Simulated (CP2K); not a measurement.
**TaN in CP2K: the effect of dispersion**

The system is TaN.

```xyz
6
Lattice="5.1850 0.0000 0.0000 -2.5925 4.4903 0.0000 0.0000 0.0000 2.9080" Properties=species:S:1:pos:R:3 pbc="T T T"
Ta   -2.1627    3.9097    0.0769
Ta    0.5928    3.7946    1.6131
Ta    2.3020    1.6995    1.1351
N    -0.3133    4.1534    2.5920
N     1.2001    2.2698    0.2174
N     3.5661    2.1344    0.1814
```

The cell isn't the ideal one: all atoms moved at random.

Alike in all runs:

| Quantity | Value |
| --- | --- |
| Program | CP2K 2026.2 |
| Task | single point |
| Functional | revPBE |
| Potentials or basis | POTENTIAL_UZH Ta GTH-PBE-q13, N GTH-PBE-q5; DZVP-MOLOPT-PBE-GTH basis |
| Density cutoff | 6123 eV |
| k mesh | 6 × 6 × 9 |
| Occupations | fermi-dirac, width 0.05 eV |
| Spin | no spin polarisation |

| dispersion | pressure (GPa) | largest force (eV/Å) |
| --- | --- | --- |
| none | 147.3 | 45.76 |
| D3 | 136.1 | 45.79 |
| D3(BJ) | 135.1 | 45.76 |
| D4 | ? | ? |
| D3(BJ)+ATM | 136.1 | 45.76 |

Question: What does the run with dispersion D4 give?

Answer: Pressure 138.8 GPa; largest force 45.58 eV/Å.

Caveats: the pressure on the cell as given is tens of GPa; the potentials were made for another functional, which shifts forces and pressure; the basis of atomic orbitals isn't converged, which shifts pressures, moduli and gaps; pairwise dispersion overbinds metals, which lowers pressure and volume (some runs).

Timing: 5 timed runs behind this (inputs of 6 atoms) needed 2.6 to 3.4 min of wall time each (median 2.6 min), on one thread of Arm Neoverse V2. Of these: revPBE single point, 2.6 min; revPBE+D3(BJ) single point, 2.6 min; revPBE+D3 single point, 2.6 min; revPBE+D4 single point, 2.6 min. Launch command: `OMP_NUM_THREADS=1 cp2k.psmp -i tan_scf.inp -o tan_scf.out`. Each time covers all that its run computed. The hosts were shared with other jobs.
